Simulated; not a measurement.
## RbNa₃Li₁₂Si₄O₁₆: do the settings matter for the field gradients?

Cell: a computed structure from the Materials Project (it need not be an observed phase), atoms as given.

Space group I4/m (No. 87); a = 10.9854, c = 6.3558 Å.

| site | Wyckoff | site symmetry | x | y | z |
| --- | --- | --- | --- | --- | --- |
| Rb | 2a | 4/m.. | 0.0000 | 0.0000 | 0.0000 |
| Na2 | 4d | -4.. | 0.0000 | 0.5000 | 0.7500 |
| Na4 | 2b | 4/m.. | 0.0000 | 0.0000 | 0.5000 |
| Li5 | 8h | m.. | 0.4275 | 0.7863 | 0.5000 |
| Li9 | 16i | 1 | 0.2339 | 0.8924 | 0.7433 |
| Si | 8h | m.. | 0.2802 | 0.0748 | 0.5000 |
| O21 | 16i | 1 | 0.3033 | 0.4164 | 0.2166 |
| O29 | 8h | m.. | 0.9352 | 0.6606 | 0.5000 |
| O33 | 8h | m.. | 0.3921 | 0.1748 | 0.5000 |

One atom of each set is listed; the run and its k-mesh use a cell of 36 atoms with edges of 8.39, 8.39, 8.39 Å.

Reference run. Method: Kohn–Sham DFT, PBE, plane waves and PAW, scalar-relativistic, 420 eV cutoff, Γ-centred 4×4×4 k-points, Fermi–Dirac smearing 0.02 eV.

**Question.** The input is changed as follows: `scf.initial_density.chi_scale`: not typed → 0.1; `hamiltonian.xc`: pbe → r2scan. What happens to V_zz (10²¹ V/m²) and η?

**Answer.** 

| site | V_zz reference | η reference | V_zz changed | η changed |
| --- | --- | --- | --- | --- |
| Rb | -1.31 | 0.00 | -1.33 | 0.00 |
| Na2 | -0.38 | 0.00 | -0.40 | 0.00 |
| Na4 | 0.66 | 0.00 | 0.67 | 0.00 |
| Li5 | 0.089 | 0.49 | 0.087 | 0.53 |
| Li9 | 0.23 | 0.64 | 0.22 | 0.66 |
| Si | 1.18 | 0.06 | 1.19 | 0.05 |
| O21 | 4.45 | 0.05 | 4.42 | 0.08 |
| O29 | 4.41 | 0.17 | 4.41 | 0.19 |
| O33 | 4.94 | 0.18 | 4.89 | 0.22 |

The largest change of V_zz is on O33, from 4.94 to 4.89. In per cent, |V_zz| changes by +1 on Rb, +1 on Na, +1 on Si, -1 to 0 on O (all sites that start above 0.5). The cutoff that the program takes moves with it, from 420 to 500 eV. At these positions the changed run has forces up to 0.5 eV/Å, so its atoms aren't at their own equilibrium. Its pressure is -4 GPa, against 0 GPa in the reference run. SCF iterations: 8 and 10.

On the reference run: Without spin–orbit coupling (the program notes it for Rb) the gradients can shift by some per cent, and by up to a factor of two, as the program warns. With these PAW files V_zz is typically within 2 to 3 % of all-electron values, but misses above 10 % occur on Li.

Cost: of two timed runs behind this (inputs of 36 atoms), the shorter needed 46 s of wall time and the longer 82 s, on one thread of AMD EPYC 9R14 (Zen 4). Launch command: `dft run input.yaml --threads 1 --pin off --max-ram 2560MiB --backend cpu --events-out ev --progress --plain --runs-dir out`. The hosts were shared, so the times are rough. The program was a development build.
